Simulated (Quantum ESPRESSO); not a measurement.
TiRh in Quantum ESPRESSO: the effect of target pressure

Crystal: TiRh.

```
Rh Ti
1.0
     2.98800    0.00000    0.00000
     0.00000    2.98800    0.00000
     0.00000    0.00000    3.35000
Rh Ti
1 1
Direct
  0.00000 0.00000 0.00000
  0.50000 0.50000 0.50000
```

Alike in all runs:

| Item | Value |
| --- | --- |
| Program | Quantum ESPRESSO 7.5 |
| Task | relaxation of cell and atoms |
| Functional | PBEsol |
| Potentials or basis | GBRV 1.5 PBEsol |
| Cutoff | 707 eV |
| Density cutoff | 5633 eV |
| k mesh | 9 × 9 × 8 |
| Occupations | fermi-dirac, width 0.05 eV |
| Spin | no spin polarisation |

Each run relaxes the cell or the atoms first.

Task: One run gave: relaxed volume 13.84 Å³/atom. Which target pressure did it use?
A. 5 GPa
B. 30 GPa
C. 0 GPa
D. 10 GPa
E. 2 GPa

Result: D.

```tsv
target pressure	relaxed volume (Å³/atom)
0 GPa	14.44
2 GPa	14.31
5 GPa	14.12
10 GPa	13.84
20 GPa	13.34
30 GPa	12.92
```

Timing: 6 timed runs behind this (PBEsol cell relaxation; inputs of 2 atoms) took 5.7 to 9 min of wall time each (median 7.2 min), on 2 MPI ranks of Intel Xeon at 2.5 GHz (Skylake/Cascade Lake). The hosts were shared with other jobs.
